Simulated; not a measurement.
TaAl₃ (I4/mmm)

Level of theory: DFT PBEsol, scalar-relativistic, plane waves, PAW.

Cutoff 420 eV; k points 16×16×16 on the computed 4-atom cell (Γ-centred); Gaussian smearing, width 0.10 eV; no spin polarisation.

The structure is relaxed at this level of theory with its symmetry kept.

```
CELL_PARAMETERS angstrom
-1.91456 1.91456 4.25149
1.91456 -1.91456 4.25149
1.91456 1.91456 -4.25149
ATOMIC_POSITIONS crystal
Ta 0.50000 0.50000 0.00000
Al 0.00000 0.00000 0.00000
Al 0.75000 0.25000 0.50000
Al 0.25000 0.75000 0.50000
```

| Item | Value |
| --- | --- |
| Space group | I4/mmm (No. 139) |
| Volume per atom | 15.58 Å³ |
| Formation energy from the elements' standard states (uncorrected) | -0.317 eV/atom |
| Kohn–Sham band gap | none (metal) |
| Density of states at the Fermi level | 0.64 states/eV per cell |
| Löwdin character within 0.5 eV of the Fermi level | Ta 5d 65 %, Al 3p 24 % |
| Bulk modulus | 139 GPa |
| Its pressure derivative | 4.0 |
| Bader charges (e) | Ta (1 in the cell) -1.14, Al (1 in the cell) 0.42, Al (2 in the cell) 0.36 |

Spin-orbit coupling is left out, which matters for the bands of heavy elements.

Run times: 11 of the runs behind this took 0.42 s to 2.5 min of wall time each (median 67 s), on 1 to 4 threads of Arm Neoverse V1 (where recorded). Some hosts were shared, and the program was a development build.
